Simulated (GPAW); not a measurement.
# LaS (Fm-3m) in GPAW: notebook, part 2 of 2

GPAW 26.7.0.

### Step 3. Relaxation of cell and atoms, PBE, target pressure 5 GPa, at which the enthalpy is minimised

Contents of run.py:

```python
from ase import Atoms
from ase.filters import FrechetCellFilter
from ase.io import write
from ase.optimize import BFGS
from ase.units import GPa
from gpaw import GPAW, PW

atoms = Atoms(['La', 'S'],
              cell=[[0.0, 2.927, 2.927],
                    [2.927, 0.0, 2.927],
                    [2.927, 2.927, 0.0]],
              scaled_positions=[[0.0, 0.0, 0.0],
                                [0.5, 0.5, 0.5]],
              pbc=True)

calc = GPAW(mode=PW(800),
            xc='PBE',
            kpts={'size': (8, 8, 8), 'gamma': True},
            occupations={'name': 'fermi-dirac', 'width': 0.05},
            nbands=21,
            convergence={'density': 1e-05, 'forces': 0.0001},
            maxiter=150,
            txt='gpaw.txt')
atoms.calc = calc
opt = BFGS(FrechetCellFilter(atoms, scalar_pressure=5 * GPa), trajectory='relax.traj', logfile='-')
done = opt.run(fmax=0.05, steps=100)
calc.write('gs.gpw')
write('result.traj', atoms)
print('Converged:', done)
print('Cell:', atoms.cell.cellpar().round(4))
print('Volume:', round(atoms.get_volume(), 4))
print(atoms.get_scaled_positions().round(5))
```

Potentials or basis: GPAW PAW data sets (gpaw-data 1.2.1), pw.

Run with:

```
$ OMP_NUM_THREADS=1 python run.py
```

Hardware: 1 thread of Arm Neoverse V1, shared host.

Results (log left out):

| Item | Value |
| --- | --- |
| Free energy | -13.1263 eV |
| Relaxed volume | 24.10 Å³/atom |
| Relaxed cell | a = 4.085 Å, b = 4.085 Å, c = 4.085 Å, α = 60.00°, β = 60.00°, γ = 60.00° |
| Space group after relaxing (to 0.05 Å) | Fm-3m (No. 225) |
| Energy change on relaxing (the enthalpy is what falls) | +19.5 meV/atom |
| Ionic steps | 3 |
| Pressure after relaxing | 5.1 GPa |
| Band gap on the k mesh | none (metal or under the smearing width) |

The path:
| step | energy change (eV) | largest force (eV/Å) | pressure (GPa) | volume (Å³) |
| --- | --- | --- | --- | --- |
| 1 | 0.0000 | 0.0000 | 1.37 | 50.15 |
| 2 | 0.0072 | 0.0000 | 2.45 | 49.55 |
| 3 | 0.0389 | 0.0000 | 5.12 | 48.20 |

Final structure:
```yaml
crystal:
  lattice:
    - [0.00000, 2.88846, 2.88846]
    - [2.88846, 0.00000, 2.88846]
    - [2.88846, 2.88846, 0.00000]
  atoms:
    - { symbol: La, position: [0.00000, 0.00000, 0.00000] }
    - { symbol: S, position: [0.50000, 0.50000, 0.50000] }
```

Levels at points of the mesh, in eV from the Fermi level:
```csv
k point,band 5,band 6,band 7,band 8,band 9,band 10,band 11,band 12
"(0.00, 0.00, 0.00)",-13.98,-3.26,-3.26,-3.26,0.19,0.19,0.19,1.21
"(0.50, 0.50, 0.00)",-13.89,-3.58,-3.27,-3.27,-1.96,1.88,1.88,2.02
"(0.50, 0.50, 0.50)",-12.26,-5.85,-4.84,-4.84,1.25,1.66,1.66,2.06
```

Caveat: one-centre terms of the f shell are cut off; the real-space grid changes only in steps as the cell moves. Spin-orbit coupling is left out, which matters for the levels of La.

### Step 4. Relaxation of cell and atoms, LDA

Contents of run.py:

```python
from ase.filters import FrechetCellFilter
from ase.io import read, write
from ase.optimize import BFGS
from gpaw import GPAW, PW

atoms = read('LaS.xyz')

calc = GPAW(mode=PW(800),
            xc='LDA',
            kpts={'size': (8, 8, 8), 'gamma': True},
            occupations={'name': 'fermi-dirac', 'width': 0.05},
            nbands=21,
            convergence={'density': 1e-05, 'forces': 0.0001},
            maxiter=150,
            txt='gpaw.txt')
atoms.calc = calc
opt = BFGS(FrechetCellFilter(atoms), trajectory='relax.traj', logfile='-')
done = opt.run(fmax=0.05, steps=60)
calc.write('gs.gpw')
write('result.traj', atoms)
print('Converged:', done)
print('Cell:', atoms.cell.cellpar().round(4))
print('Volume:', round(atoms.get_volume(), 4))
print(atoms.get_scaled_positions().round(5))
```

Contents of LaS.xyz:

```xyz
2
Lattice="0.0000000000 2.9270000000 2.9270000000 2.9270000000 0.0000000000 2.9270000000 2.9270000000 2.9270000000 0.0000000000" Properties=species:S:1:pos:R:3 pbc="T T T"
La     0.0000000000      0.0000000000      0.0000000000
S      2.9270000000      2.9270000000      2.9270000000
```

Potentials or basis: the program's PAW data sets (release 1.2.1) made for this functional, pw.

Run with:

```
$ OMP_NUM_THREADS=1 python run.py
```

gpaw.txt:

```text
__  _  _
 | _ |_)|_||  |
 |__||  | ||/\| - 26.7.0

Input parameters:
  mode=PW(ecut=800.0),
  convergence={'density': 1e-05, 'forces': 0.0001},
  kpts=MonkhorstPack(size=(8, 8, 8), gamma=True),
  maxiter=150,
  nbands=21,
  occupations=Occupations(name='fermi-dirac', width=0.05),
  xc=XC(name='LDA')

Diagonalizing LCAO Hamiltonian
Converting LCAO to pw mode

                S

       La

Atoms  # Å, Bohr magnetons
|   | symbol |        x |        y |        z |    initial magnetic moments |
|---|--------|----------|----------|----------|-----------------------------|
| 0 |     La | 0.000000 | 0.000000 | 0.000000 | ( 0.0000,  0.0000,  0.0000) |
| 1 |      S | 2.927000 | 2.927000 | 2.927000 | ( 0.0000,  0.0000,  0.0000) |

Unit cell  # Å
| periodic |        x |        y |        z |  lengths |    angles |
|----------|----------|----------|----------|----------|-----------|
|      yes | 0.000000 | 2.927000 | 2.927000 | 4.139403 | 60.000000 |
|      yes | 2.927000 | 0.000000 | 2.927000 | 4.139403 | 60.000000 |
|      yes | 2.927000 | 2.927000 | 0.000000 | 4.139403 | 60.000000 |

Number of symmetries: 48
Symmetry operations  # r_c * U_cc + t_c -> r_c
|    | kind |            matrix            |
|----|------|------------------------------|
|  0 |  σ   |  1, 0, 0,  1, 0,-1,  1,-1, 0 |
|  1 |  C2  |  1, 0, 0,  1,-1, 0,  1, 0,-1 |
|  2 |  E   |  1, 0, 0,  0, 1, 0,  0, 0, 1 |
|  3 |  σ   |  1, 0, 0,  0, 0, 1,  0, 1, 0 |
|  4 |  C4  |  1, 0,-1,  1, 0, 0,  1,-1, 0 |
[... 510 lines left out ...]
No gap
No difference between direct/indirect transitions

Stress tensor  # eV/Ang^3
|         x |         y |         z |
|-----------|-----------|-----------|
|  0.016691 | -0.000000 | -0.000000 |
| -0.000000 |  0.016691 |  0.000000 |
| -0.000000 |  0.000000 |  0.016691 |

Forces  # eV/Ang
|       x |       y |       z |
|---------|---------|---------|
| 0.00000 | 0.00000 | 0.00000 |  # La   0
| 0.00000 | 0.00000 | 0.00000 |  # S    1

Interpolating wave functions to new cell

                S

       La

Atoms  # Å, Bohr magnetons
|   | symbol |        x |         y |         z |    initial magnetic moments |
|---|--------|----------|-----------|-----------|-----------------------------|
| 0 |     La | 0.000000 | -0.000000 | -0.000000 | ( 0.0000,  0.0000,  0.0000) |
| 1 |      S | 2.884373 |  2.884373 |  2.884373 | ( 0.0000,  0.0000,  0.0000) |

Unit cell  # Å
| periodic |         x |        y |        z |  lengths |    angles |
|----------|-----------|----------|----------|----------|-----------|
|      yes | -0.000000 | 2.884373 | 2.884373 | 4.079120 | 60.000000 |
|      yes |  2.884373 | 0.000000 | 2.884373 | 4.079120 | 60.000000 |
|      yes |  2.884373 | 2.884373 | 0.000000 | 4.079120 | 60.000000 |

Number of symmetries: 48
Symmetry operations  # r_c * U_cc + t_c -> r_c
|    | kind |            matrix            |
|----|------|------------------------------|
|  0 |  σ   |  1, 0, 0,  1, 0,-1,  1,-1, 0 |
|  1 |  C2  |  1, 0, 0,  1,-1, 0,  1, 0,-1 |
|  2 |  E   |  1, 0, 0,  0, 1, 0,  0, 0, 1 |
|  3 |  σ   |  1, 0, 0,  0, 0, 1,  0, 1, 0 |
|  4 |  C4  |  1, 0,-1,  1, 0, 0,  1,-1, 0 |
|  5 |  S6  |  1, 0,-1,  1,-1, 0,  1, 0, 0 |
|  6 |  σ   |  1, 0,-1,  0, 1,-1,  0, 0,-1 |
|  7 |  C3  |  1, 0,-1,  0, 0,-1,  0, 1,-1 |
|  8 |  S6  |  1,-1, 0,  1, 0, 0,  1, 0,-1 |
[... 229 lines left out ...]
No gap
No difference between direct/indirect transitions

Stress tensor  # eV/Ang^3
|         x |         y |         z |
|-----------|-----------|-----------|
| -0.001003 | -0.000000 |  0.000000 |
| -0.000000 | -0.001003 |  0.000000 |
|  0.000000 |  0.000000 | -0.001003 |

Forces  # eV/Ang
|       x |       y |        z |
|---------|---------|----------|
| 0.00000 | 0.00000 |  0.00000 |  # La   0
| 0.00000 | 0.00000 | -0.00000 |  # S    1

# Writing to gs.gpw (mode='')
```

stdout:

```text
Step          Energy          fmax
BFGS:    0      -14.611476        0.573673
BFGS:    1      -14.623506        0.413438
BFGS:    2      -14.635746        0.024063
Converged: True
Cell: [ 4.0791  4.0791  4.0791 60.     60.     60.    ]
Volume: 47.9937
[[0.  0.  0. ]
 [0.5 0.5 0.5]]
```

Hardware: 1 thread of Arm Neoverse V1, shared host.

Results:

* Free energy: -14.6357 eV
* Relaxed volume: 24.00 Å³/atom
* Relaxed cell: a = 4.079 Å, b = 4.079 Å, c = 4.079 Å, α = 60.00°, β = 60.00°, γ = 60.00°
* Space group after relaxing (to 0.05 Å): Fm-3m (No. 225)
* Energy gained by relaxing: 12.2 meV/atom
* Ionic steps: 3
* Pressure after relaxing: 0.2 GPa
* Band gap on the k mesh: none (metal or under the smearing width)

Step by step:
```
step  energy change (eV)  largest force (eV/Å)  pressure (GPa)  volume (Å³)
   1              0.0000                0.0000           -3.67        50.15
   2             -0.0121                0.0000           -2.67        49.54
   3             -0.0244                0.0000            0.16        47.99
```

Final structure:
```
La S
1.0
     0.00000    2.88437    2.88437
     2.88437    0.00000    2.88437
     2.88437    2.88437    0.00000
La S
1 1
Direct
  0.00000 0.00000 0.00000
  0.50000 0.50000 0.50000
```

Caveat: one-centre terms of the f shell are cut off; the real-space grid changes only in steps as the cell moves. LDA usually gives volumes a few per cent too small.

### Step 5. Single point, PBE

Contents of run.py:

```python
from ase.dft.bandgap import bandgap
from ase.io import read, write
from ase.units import GPa
from gpaw import GPAW, PW

atoms = read('POSCAR')

calc = GPAW(mode=PW(800),
            xc='PBE',
            kpts={'size': (8, 8, 8), 'gamma': True},
            occupations={'name': 'methfessel-paxton', 'order': 0, 'width': 0.012},
            nbands=21,
            convergence={'density': 1e-05, 'energy': 1e-05},
            maxiter=150,
            txt='gpaw.txt')
atoms.calc = calc
energy = atoms.get_potential_energy()
forces = atoms.get_forces()
stress = atoms.get_stress()
calc.write('gs.gpw')
write('result.traj', atoms)
print(f'Energy: {energy:.6f} eV')
print('Forces (eV/A):')
print(forces.round(4))
print('Stress (GPa):', (stress / GPa).round(3))
print('Fermi level:', round(calc.get_fermi_level(), 4), 'eV')
print(f'Gap: {bandgap(calc)[0]:.4f} eV, direct: {bandgap(calc, direct=True)[0]:.4f} eV')
```

Contents of POSCAR:

```
LaS
1.0
    0.0000000000      2.9270000000      2.9270000000
    2.9270000000      0.0000000000      2.9270000000
    2.9270000000      2.9270000000      0.0000000000
La S
1 1
Direct
    0.0000000000      0.0000000000      0.0000000000
    0.5000000000      0.5000000000      0.5000000000
```

Potentials or basis: GPAW PAW data sets (gpaw-data 1.2.1), pw.

Run with:

```
$ OMP_NUM_THREADS=1 python run.py
```

The run converged. Its results:

* Free energy: -13.1584 eV
* Pressure: 1.4 GPa
* Band gap on the k mesh: none (metal or under the smearing width)

Levels at points of the mesh, in eV from the Fermi level:
```csv
k point,band 6,band 7,band 8,band 9,band 10,band 11
"(0.00, 0.00, 0.00)",-3.30,-3.30,-3.30,0.16,0.16,0.16
"(0.50, 0.50, 0.00)",-3.72,-3.36,-3.36,-1.90,1.68,1.69
"(0.50, 0.50, 0.50)",-5.80,-4.79,-4.79,1.11,1.49,1.49
```

Caveat: one-centre terms of the f shell are cut off.

### Step 6. Summary

| task | level | potentials or basis | cell | smearing | optimizer | fmax | max steps | target pressure | convergence | gap on the mesh (eV) | pressure (GPa) |
| --- | --- | --- | --- | --- | --- | --- | --- | --- | --- | --- | --- |
| single point | PBE | GPAW PAW data sets (gpaw-data 1.2.1), pw | as given | gaussian 0.011 eV | - | - | - | - | - | none | 1.4 |
| relaxation of cell and atoms | PBE | GPAW PAW data sets (gpaw-data 1.2.1), pw | relaxed to 5 GPa | fermi-dirac 0.05 eV | BFGS | 0.05 eV/Å | 100 | 5 GPa | density=1e-05 forces=0.0001 | none | 5.1 |
| relaxation of cell and atoms | LDA | the program's PAW data sets (release 1.2.1) made for this functional, pw | relaxed | fermi-dirac 0.05 eV | BFGS | 0.05 eV/Å | 60 | - | density=1e-05 forces=0.0001 | none | 0.2 |
| single point | PBE | GPAW PAW data sets (gpaw-data 1.2.1), pw | as given | gaussian 0.012 eV | - | - | - | - | - | none | 1.4 |

Alike in all rows: no spin polarisation; k mesh 8 × 8 × 8; cutoff (eV) 800.

Caveats: one-centre terms of the f shell are cut off; the real-space grid changes only in steps as the cell moves (some runs).

Total energies depend on the potentials used, so only differences within one code and one set of settings carry meaning.
